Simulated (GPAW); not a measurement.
Here is a GPAW 26.7.0 calculation.

File run.py:

```python
from ase import Atoms
from ase.dft.bandgap import bandgap
from ase.io import write
from gpaw import GPAW

atoms = Atoms(['As', 'Al'],
              cell=[[0.0, 2.8304, 2.8304],
                    [2.8304, 0.0, 2.8304],
                    [2.8304, 2.8304, 0.0]],
              scaled_positions=[[0.75, 0.75, 0.75],
                                [0.0, 0.0, 0.0]],
              pbc=True)

calc = GPAW(mode='lcao',
            h=0.2,
            basis='dzp',
            xc='PBE',
            kpts={'size': (8, 8, 8), 'gamma': True},
            occupations={'name': 'fermi-dirac', 'width': 0.05},
            convergence={'density': 1e-05, 'energy': 1e-05},
            maxiter=150,
            txt='gpaw.txt')
atoms.calc = calc
energy = atoms.get_potential_energy()
forces = atoms.get_forces()
calc.write('gs.gpw')
write('result.traj', atoms)
print(f'Energy: {energy:.6f} eV')
print('Forces (eV/A):')
print(forces.round(4))
print('Fermi level:', round(calc.get_fermi_level(), 4), 'eV')
print(f'Gap: {bandgap(calc)[0]:.4f} eV, direct: {bandgap(calc, direct=True)[0]:.4f} eV')

path = atoms.cell.bandpath('GXWKGLUWLK,UX', npoints=80, eps=1e-4)
bs_calc = calc.fixed_density(kpts=path, symmetry='off', txt='bands.txt')
bs = bs_calc.band_structure()
bs.write('bs.json')
print(f'Gap on the path: {bandgap(bs_calc)[0]:.4f} eV')
```

Potentials or basis: GPAW PAW data sets (gpaw-data 1.2.1), lcao:dzp.

Run with:

```console
$ OMP_NUM_THREADS=1 python run.py
```

Q: What does it give for the band gap on the k mesh?

A: 1.47 eV, indirect (least direct gap 2.08 eV).

Q: Predict the band gap along the path.

A: 1.47 eV, indirect (least direct gap 2.08 eV).

Levels at the corners of the path, in eV from the valence-band top:
```
point  band 1  band 2  band 3  band 4  band 5  band 6  band 7
    Γ  -11.89    0.00    0.00    0.00    2.08    4.39    4.39
    X   -9.91   -5.46   -2.19   -2.19    1.47    2.42   10.57
    W   -9.87   -5.13   -3.19   -2.85    4.48    5.87    5.89
    K   -9.94   -5.21   -3.43   -1.82    2.29    5.17    8.54
    Γ  -11.89    0.00    0.00    0.00    2.08    4.39    4.39
    L  -10.46   -5.60   -0.84   -0.84    2.17    4.93    4.93
    U   -9.94   -5.21   -3.43   -1.82    2.29    5.17    8.54
    W   -9.87   -5.13   -3.19   -2.85    4.48    5.87    5.89
    L  -10.46   -5.60   -0.84   -0.84    2.17    4.93    4.93
    K   -9.94   -5.21   -3.43   -1.82    2.29    5.17    8.54
    U   -9.94   -5.21   -3.43   -1.82    2.29    5.17    8.54
    X   -9.91   -5.46   -2.19   -2.19    1.47    2.42   10.57
```

Caveat: the real-space grid adds noise to forces; the basis of atomic orbitals isn't converged, which shifts pressures, moduli and gaps. A hybrid or GW would open this gap; PBE tends to underestimate it.

The PBE band structure behind this (2 atoms in its input) took 72 s (wall time) on one thread of Intel Xeon Platinum 8375C (Ice Lake). The host was shared, so the time is rough.
